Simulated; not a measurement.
# MoSe2: equation of state

How stiff is MoSe2 in PBE, and what volume does it want? The cell is scaled to several volumes.

Everything below comes from runs of the program. Logs are shortened: lines on timing, memory, paths and dates and some standing lists are left out, and cuts for length are marked.

## Step 1: The structure

The cell holds a slab with vacuum, 6 atoms: a = 3.321 Å, b = 3.321 Å, c = 22.894 Å, α = 90.00°, β = 90.00°, γ = 120.00°.

## Step 2: Single point, PBE, 34.26 Å³/atom (volume scaled by 0.94)

The input, input.yaml:

```yaml
crystal:
  lattice:
    - [3.2532671305, 0.0, 0.0]
    - [-1.6266335653, 2.8174119804, 0.0]
    - [0.0, 0.0, 22.4264552344]
  atoms:
    - { symbol: Mo, position: [0.3333333333, 0.6666666667, 0.85196345] }
    - { symbol: Mo, position: [0.6666666667, 0.3333333333, 0.14803655] }
    - { symbol: Se, position: [0.6666666667, 0.3333333333, 0.77976206] }
    - { symbol: Se, position: [0.3333333333, 0.6666666667, 0.07576083] }
    - { symbol: Se, position: [0.6666666667, 0.3333333333, 0.92423917] }
    - { symbol: Se, position: [0.3333333333, 0.6666666667, 0.22023794] }
hamiltonian:
  xc: pbe
  pseudopotentials: { kind: paw }
kpoints:
  mp_grid: { grid: [9, 9, 2] }
scf:
  occupations: { method: fermi_dirac, width: 0.05 }
output:
  forces: true
  stress: true
  eigenvalues: true
  write_density: true
  write_potential: true
  elf: true
  volumetric_format: npy
```

Potentials or basis: built-in PAW.

Started as:

```sh
$ dft run input.yaml --threads 2 --pin off --max-ram 5120MiB --backend cpu --events-out ev --progress --plain --runs-dir out
```

The log of the run:

```text
Warning: RAYON_NUM_THREADS=2 ignored (pool sized by the plan → 2); use --threads N
Engine: dft, x86_64-unknown-linux-gnu
Pseudopotentials: kind: paw
Pseudopotential: Mo, paw, valence charge 14, recommended cutoff 420 eV (normal), Mo.paw
Pseudopotential: Se, paw, valence charge 16, recommended cutoff 420 eV (normal), Se.paw
Functional definition: PBE
  parameter kappa = 0.804
  parameter beta = 0.06672455060314922
  exchange = pbe_x(kappa = kappa, mu = beta*pi^2/3)
  correlation = pbe_c(beta = beta)
Crystal: 6 atoms, lattice volume = 205.556 Å³
Basis set: ecut = 420 eV, 4083 PW (Γ), exchange–correlation on 48×48×300 points (8 copies of the dense FFT grid, shifted against one another)
Bands: 56, of which v1, the nominal top of the filled ones, is band 46 counted from 1 (45 counted from 0)
Symmetry: 12 space group operations
Space group: P-3m1 (ITA 164), of the structure as read, at distance tolerance 5.9e-5 Å
k-points: 24 of 162
Non-local potential: Mo, projectors of the file, l = 0: 3, l = 1: 2, l = 2: 2, l = 3: 1
Non-local potential: Se, projectors of the file, l = 0: 2, l = 1: 2, l = 2: 3, l = 3: 1
PAW form: soft (Blöchl's): semilocal exchange-correlation on the pseudo side does not see the compensation charge
PAW one-centre angular grid: Mo, 590 points (default); XC on 64 Gauss nodes
PAW one-centre angular grid: Se, 590 points (default); XC on 64 Gauss nodes
Initial density: superposition of atomic densities (neutral atoms: chi_scale 0, normalization atom), corrected by the library's trained network
Initial wavefunctions: pseudopotential atomic-orbital guess
Functional: x = pbe(κ = 0.804, μ = 0.2195149727645171), c = pbe(β = 0.06672455060314922)
SCF iter   1: F=—  HF=-31792.186790 eV  |F-HF|=—  |Δ(HF+E_count)|=         —  Δρ=4.20e-3  dr2=1.28e-1  ethr=1.77e-3  ⟨swp⟩=9.5  Hψ=5607  notcnv=0  defer=1
preconditioner: auto → Resta (q_TF=auto, 2.386 Å⁻¹)  ε∞=4.2  [insulator: Δε(μ)=1.323 eV  Ē_g=8.702 eV  σ=0.050 eV  W_gap=1.00  n_scr=58 (ndim 8)  ℏωp=15.5 eV  f_vac=0.430  D(μ)=0.00/eV (n_scr^D=0)  ε∞_Penn≈4.2  vacuum switching on, ρ_ref=5.5e-3 e/Å³]
SCF iter   2: F=—  HF=-31792.187478 eV  |F-HF|=—  |Δ(HF+E_count)|=   6.88e-4  Δρ=2.71e-3  dr2=4.43e-2  ethr=1.40e-4  ⟨swp⟩=2.7  Hψ=2096  notcnv=0  defer=48
SCF iter   3: F=—  HF=-31792.185153 eV  |F-HF|=—  |Δ(HF+E_count)|=   2.33e-3  Δρ=1.71e-3  dr2=1.94e-3  ethr=4.82e-5  ⟨swp⟩=2.0  Hψ=1723  notcnv=0  defer=48
SCF iter   4: F=—  HF=-31792.187950 eV  |F-HF|=—  |Δ(HF+E_count)|=   2.80e-3  Δρ=1.92e-4  dr2=9.22e-5  ethr=2.11e-6  ⟨swp⟩=3.0  Hψ=2394  notcnv=0  defer=48
SCF iter   5: F=—  HF=-31792.187850 eV  |F-HF|=—  |Δ(HF+E_count)|=   9.99e-5  Δρ=6.67e-5  dr2=8.89e-6  ethr=1.00e-7  ⟨swp⟩=2.0  Hψ=2356  notcnv=0  defer=48
SCF iter   6: F=—  HF=-31792.187861 eV  |F-HF|=—  |Δ(HF+E_count)|=   1.11e-5  Δρ=6.80e-5  dr2=2.47e-5  ethr=9.66e-9  ⟨swp⟩=2.2  Hψ=2268  notcnv=0  defer=48
SCF iter   7: F=—  HF=-31792.187858 eV  |F-HF|=—  |Δ(HF+E_count)|=   3.18e-6  Δρ=1.01e-5  dr2=1.02e-6  ethr=9.66e-9  ⟨swp⟩=2.0  Hψ=1640  notcnv=0  defer=48
SCF iter   8: F=-31792.187858 eV  HF=-31792.187858 eV  |F-HF|=1.84e-8  |Δ(HF+E_count)|=   3.29e-8  Δρ=3.56e-6  dr2=3.87e-8  ethr=1.09e-10  ⟨swp⟩=17.2  Hψ=10864  notcnv=0
SCF 1 converged in 8 iterations: F = -31792.187858 eV  dr2 = 3.87e-8
WARN: The output density's exchange-correlation potential varies sharply where the density is thin. Do not read a vacuum level from v_tot or v_xc, or from such a field of the output density. On a cell that repeats whose density bears no net charge and no dipole along the vacuum's axis use v_es (v_loc + v_h of the components); under efield.dipole_correction with no amplitude use v_es + v_field, which holds any external_charges[].barrier, or the levels of the report's work_function block, which leave it out; under a non-zero efield.amplitude the vacuum is tilted and has no level; on a cell that repeats and bears such a dipole with no correction it is tilted too, and efield.dipole_correction with no amplitude gives each side of its ramp a level where efield: is served; in a cell that repeats whose density bears a net charge (total_charge, or a fill off its count) it is curved and has none; of a slab under crystal.periodic whose density bears no net charge use v_es, which has a level on each side, short of where the two are joined; of another it falls or rises all the way out and has none; of a slab beside external_charges read slab_vacuum_level instead, which it has where they leave it neutral. The grid or the basis barely resolves most such structure, and the values can differ between equally converged runs; as a rule a tighter scf.convergence.dr2_threshold does not remove it. Where the density itself ripples (under the LDA too) a higher basis.ecutwfc lessens it. The files hold the spikes' plane waves up to the density's cutoff. Files: v_tot_of_output_density and the like, and their columns of v_z.tsv (output.write_potential); v_xc_of_output_density and the like, and their columns of v_comp_z.tsv (output.write_potential_components). Measured: with its Gaussian average of σ = 0.25 Å subtracted twice, the exchange-correlation potential is over 0.1 eV at 578 of the grid points where the equally averaged density (valence and model cores) is under 1e-3 e/Å³, and 0.505 eV at the most among them, at an averaged density of 1.2e-7 e/Å³. See output.write_potential in the manual, Limitations
SCF converged after 8 iterations
Free energy (F): -31792.187858 eV
Harris-Foulkes:  -31792.187858 eV  (|F-HF|=1.84e-8)
Internal energy: -31792.187858 eV  (E = F + TS)
E sigma→0 (E₀):  -31792.187858 eV
Entropy (-TS):   -0.000000 eV (-0.000 meV/atom)
Fermi energy:    5.699331 eV
--- Per-component energies (eV) ---
  E_band       = -2289.739831
  E_kinetic    = 1367.728713
  E_local      = -73418.589510  (includes V_loc(G=0)·N_el)
  E_nonlocal   = -2095.894146
  E_hartree    = 36063.518108
  E_xc         = -788.996739
  E_vxc        = -857.723513  (∫ρ·V_xc dr)
  E_paw        = -14048.117541  (= ΣΔE_a)
  E_vpaw       = 587.700172  (= ΣTr[D̂ρ^β])
  E_aug_tail   = -0.002334  (compensation charges beyond the density's cutoff)
  E_ewald      = 21128.165592
  E_smearing   = -0.000000  (= −TS)
  E_closure    = 0.000000  (closes the sum)
  Σ components = -31792.187858   (vs F -31792.187858, Δ=0.00e0)
--- Forces (eV/Å), atoms counted from 1 ---
  atom   1  Mo    -0.00000000    -0.00000000     0.00006835
  atom   2  Mo     0.00000000     0.00000000    -0.00006835
  atom   3  Se     0.00000000     0.00000000    -1.31270894
  atom   4  Se     0.00000000     0.00000000    -1.23775865
  atom   5  Se    -0.00000000    -0.00000000     1.23775865
  atom   6  Se    -0.00000000    -0.00000000     1.31270894
  max |Σ_I F_I| component: 1.39e-17 eV/Å
--- Stress (GPa, compression-positive) ---
        5.154981       0.000000       0.000000
        0.000000       5.154981      -0.000000
        0.000000      -0.000000       6.828431
  P = ⅓ Tr σ = 5.7128 GPa (57.128 kbar)
--- Band table (eV; the first three rows and the last of 24) ---
  k-point 0: bands = ["-55.8514", "-55.8514", "-42.5092", "-42.5092", "-42.5092", "-42.5092", "-42.5032", "-42.5032", "-42.5032", "-42.5032", "-42.4660", "-42.4660", "-42.4659", "-42.4659", "-42.4571", "-42.4571", "-42.4571", "-42.4571", "-42.4486", "-42.4484", "-42.4382", "-42.4382", "-30.0538", "-30.0538", "-29.8359", "-29.8359", "-29.8359", "-29.8359", "-9.6964", "-9.6118", "-8.5368", "-8.4038", "-1.0381", "-0.6290", "2.5249", "2.5249", "2.5288", "2.5288", "2.5434", "3.5000", "3.6160", "3.6160", "3.6282", "3.6282", "4.4797", "5.0556", "7.9406", "7.9406", "7.9606", "7.9606", "8.2651", "8.2651", "8.3233", "8.3233", "9.6189", "9.9228"]
  k-point 1: bands = ["-55.8514", "-55.8514", "-42.5092", "-42.5092", "-42.5092", "-42.5092", "-42.5032", "-42.5032", "-42.5032", "-42.5032", "-42.4660", "-42.4660", "-42.4659", "-42.4659", "-42.4571", "-42.4571", "-42.4571", "-42.4571", "-42.4486", "-42.4484", "-42.4382", "-42.4382", "-30.0538", "-30.0538", "-29.8359", "-29.8359", "-29.8359", "-29.8359", "-9.6964", "-9.6118", "-8.5368", "-8.4038", "-1.0381", "-0.6290", "2.5249", "2.5249", "2.5288", "2.5288", "2.5434", "3.5000", "3.6160", "3.6160", "3.6282", "3.6282", "4.4797", "5.0555", "7.9406", "7.9406", "7.9606", "7.9606", "8.2651", "8.2651", "8.3233", "8.3233", "9.6399", "9.8793"]
  k-point 2: bands = ["-55.8481", "-55.8481", "-42.5091", "-42.5091", "-42.5086", "-42.5085", "-42.5031", "-42.5031", "-42.5026", "-42.5026", "-42.4662", "-42.4661", "-42.4661", "-42.4660", "-42.4573", "-42.4573", "-42.4572", "-42.4572", "-42.4483", "-42.4481", "-42.4379", "-42.4379", "-30.0453", "-30.0453", "-29.8731", "-29.8731", "-29.8442", "-29.8442", "-9.5155", "-9.4318", "-8.4422", "-8.3156", "-0.8295", "-0.4225", "2.0960", "2.1064", "2.1688", "2.6956", "2.7071", "2.7140", "3.3330", "3.3482", "3.7489", "4.0851", "4.4600", "4.8924", "7.5311", "7.5519", "7.5728", "7.7303", "7.9730", "8.0515", "8.2111", "8.2494", "9.9072", "10.2204"]
  k-point 23: bands = ["-55.8193", "-55.8193", "-42.5064", "-42.5064", "-42.5059", "-42.5059", "-42.5002", "-42.5002", "-42.4999", "-42.4999", "-42.4679", "-42.4677", "-42.4667", "-42.4667", "-42.4588", "-42.4588", "-42.4578", "-42.4578", "-42.4458", "-42.4458", "-42.4353", "-42.4353", "-30.0735", "-30.0735", "-30.0289", "-30.0289", "-29.9721", "-29.9721", "-7.4381", "-7.4381", "-7.3435", "-7.3435", "-0.5242", "-0.4644", "0.1278", "0.1278", "0.6306", "0.7217", "1.3159", "1.3159", "1.8582", "1.8582", "2.7708", "2.7708", "4.8144", "4.8861", "6.4153", "6.4153", "7.4279", "7.8400", "8.2275", "8.2275", "9.6369", "9.6369", "11.2724", "12.0344"]
```

Run time: 8 s. Hardware: 2 threads of AMD EPYC 7B13 (Zen 3), shared host; peak memory 0.65 GiB.

What came out:

| Item | Value |
| --- | --- |
| Free energy | -31792.1879 eV |
| Largest force | 1.313 eV/Å |
| Band gap on the k mesh | 1.36 eV, indirect (least direct gap 1.53 eV) |

Caveat: odd divisions of the mesh miss points on the zone boundary, where band edges often lie, so the gap on the mesh can be too wide.

## Step 3: Single point, PBE, 34.99 Å³/atom (volume scaled by 0.96)

input.yaml: that of step 2 with these lines changed.

```diff
@@ -2,5 +2,5 @@
   lattice:
-    - [3.2532671305, 0.0, 0.0]
-    - [-1.6266335653, 2.8174119804, 0.0]
-    - [0.0, 0.0, 22.4264552344]
+    - [3.2761782173, 0.0, 0.0]
+    - [-1.6380891087, 2.8372535635, 0.0]
+    - [0.0, 0.0, 22.5843932214]
   atoms:
@@ -23,5 +23 @@
   eigenvalues: true
-  write_density: true
-  write_potential: true
-  elf: true
-  volumetric_format: npy
```

Potentials or basis: built-in PAW.

Started as:

```sh
$ dft run input.yaml --threads 2 --pin off --max-ram 5120MiB --backend cpu --events-out ev --progress --plain --runs-dir out
```

It took 5.7 s on 2 threads of AMD EPYC 7B13 (Zen 3), shared host; peak memory 0.65 GiB.

Results (log left out):

```
Free energy            : -31792.3182 eV
Largest force          : 0.930 eV/Å
Band gap on the k mesh : 1.33 eV, indirect (least direct gap 1.48 eV)
```

Caveat: odd divisions of the mesh miss points on the zone boundary, where band edges often lie, so the gap on the mesh can be too wide.

## Step 4: Single point, PBE, 35.72 Å³/atom (volume scaled by 0.98)

input.yaml: that of step 3 with these lines changed.

```diff
@@ -2,5 +2,5 @@
   lattice:
-    - [3.2761782173, 0.0, 0.0]
-    - [-1.6380891087, 2.8372535635, 0.0]
-    - [0.0, 0.0, 22.5843932214]
+    - [3.2987732638, 0.0, 0.0]
+    - [-1.649386632, 2.8568214478, 0.0]
+    - [0.0, 0.0, 22.7401525794]
   atoms:
```

Started as:

```sh
$ dft run input.yaml --threads 2 --pin off --max-ram 5120MiB --backend cpu --events-out ev --progress --plain --runs-dir out
```

Run time: 5.8 s. Hardware: 2 threads of AMD EPYC 7B13 (Zen 3), shared host; peak memory 0.65 GiB.

The run converged. Its results:

| Quantity | Value |
| --- | --- |
| Free energy | -31792.4008 eV |
| Largest force | 0.577 eV/Å |
| Band gap on the k mesh | 1.31 eV, indirect (least direct gap 1.44 eV) |

Caveat: odd divisions of the mesh miss points on the zone boundary, where band edges often lie, so the gap on the mesh can be too wide.

## Step 5: Single point, PBE, 36.45 Å³/atom

input.yaml: that of step 4 with these lines changed.

```diff
@@ -2,5 +2,5 @@
   lattice:
-    - [3.2987732638, 0.0, 0.0]
-    - [-1.649386632, 2.8568214478, 0.0]
-    - [0.0, 0.0, 22.7401525794]
+    - [3.3210629485, 0.0, 0.0]
+    - [-1.6605314743, 2.876124881, 0.0]
+    - [0.0, 0.0, 22.89380692]
   atoms:
@@ -23 +23,5 @@
   eigenvalues: true
+  write_density: true
+  write_potential: true
+  elf: true
+  volumetric_format: npy
```

Started as:

```sh
$ dft run input.yaml --threads 2 --pin off --max-ram 5120MiB --backend cpu --events-out ev --progress --plain --runs-dir out
```

Run time: 7.7 s. Hardware: 2 threads of AMD EPYC 7B13 (Zen 3), shared host; peak memory 0.66 GiB.

It converged, with:

| Item | Value |
| --- | --- |
| Free energy | -31792.4406 eV |
| Largest force | 0.251 eV/Å |
| Band gap on the k mesh | 1.28 eV, indirect (least direct gap 1.40 eV) |

Caveat: odd divisions of the mesh miss points on the zone boundary, where band edges often lie, so the gap on the mesh can be too wide.

(Continued in part 2 of 2.)
